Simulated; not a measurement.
**YHSe (P-6m2), a vibration from a frozen displacement**

All numbers below come from an electronic-structure code, DFT LDA, scalar-relativistic, plane waves, PAW. Cutoff 420 eV, Γ-centred 9×9×8 k-points, Gaussian smearing of 0.05 eV. No spin polarisation. Energies are free energies at this smearing, counted from the undisturbed cell; pressure is positive in compression.

Reference structure (as given, not relaxed at this level; it stands at -5.6 GPa, and it needn't be the usual structure):

```
Y H Se
1.0
     3.84093    0.00000    0.00000
    -1.92047    3.32634    0.00000
     0.00000    0.00000    3.91555
Y H Se
1 1 1
Direct
  0.00000 0.00000 0.00000
  0.33333 0.66667 0.00000
  0.66667 0.33333 0.50000
```

Every Se atom is moved by x along the Cartesian unit vector (0.000, 0.000, 1.000); the cell and all other atoms stay fixed. The cell's volume is 50.03 Å³; the moved atoms weigh 78.971 u together and the others 89.914 u. Some rows repeat others by symmetry and weren't run.

| x (Å) | ΔE (meV/cell) | total force on the moved atoms along the move (eV/Å) | pressure (GPa) |
| --- | --- | --- | --- |
| -0.2000 | 118.78 | 1.2080 | -4.1105 |
| -0.1750 | 90.57 | 1.0491 | -4.4611 |
| -0.1500 | 66.30 | 0.8930 | -4.7654 |
| -0.1250 | 45.89 | 0.7397 | -5.0231 |
| -0.1000 | 29.29 | 0.5887 | -5.2342 |
| -0.0750 | 16.44 | 0.4397 | -5.3985 |
| -0.0500 | 7.30 | 0.2922 | -5.5158 |
| -0.0250 | 1.82 | 0.1459 | -5.5863 |
| 0.0000 | 0.00 | 0.0000 | -5.6098 |
| 0.0250 | 1.82 | -0.1459 | -5.5863 |
| 0.0500 | 7.30 | -0.2922 | -5.5158 |
| 0.0750 | 16.44 | -0.4397 | -5.3985 |
| 0.1000 | 29.29 | -0.5887 | -5.2342 |
| 0.1250 | 45.89 | -0.7397 | -5.0231 |
| 0.1500 | 66.30 | -0.8930 | -4.7654 |
| 0.1750 | 90.57 | -1.0491 | -4.4611 |
| 0.2000 | 118.78 | -1.2080 | -4.1105 |

Q: What frequency belongs to this motion?

A: The force constant is k = −dF/dx = 5.836 eV/Å², from the parabola through x = -0.0250, 0 and 0.0250. In every cell the moved atoms swing against the rest, so the mass is μ = m₁m₂/(m₁ + m₂) = 42.044 u, and ν̃ = 521.5 cm⁻¹ × √(|k|/μ) = 194 cm⁻¹, at this cell's pressure of -5.6 GPa. The pattern needn't be a normal mode: ν̃² is then a weighted mean of the squared nonzero frequencies at the zone centre of this cell, taken without macroscopic field, so it lies between the lowest and the highest of them.

Q: How far does the harmonic law reach?

A: At x = -0.200 Å, kx²/2 = 116.72 meV against the computed 118.78 meV (+1.8 %): the well is still close to harmonic there.

Q: The pressure changes with x². What does that say about the frequency under compression?

A: With E = k(V)x²/2, k ∝ V^(−2γ) and x scaling with the cell as V^(1/3), P − P0 = −∂E/∂V = (2γ − 2/3) ΔE/V. At x = 0.0500 Å, V(P − P0) = 50.03 × 0.09393 / 160.2 eV = 29.33 meV and ΔE = 7.30 meV, so γ = 1/3 + V(P − P0)/(2ΔE) = 2.34. This is the Grüneisen parameter of the motion under uniform scaling of the cell: shrinking the cell evenly by 1 % in volume raises the frequency by about 2.34 %.

Run times: 9 of the runs behind this (LDA single point; inputs of 3 atoms) took 5.9 to 7.8 s of wall time each (median 7.5 s), on one thread (processor not recorded). The program was a development build.
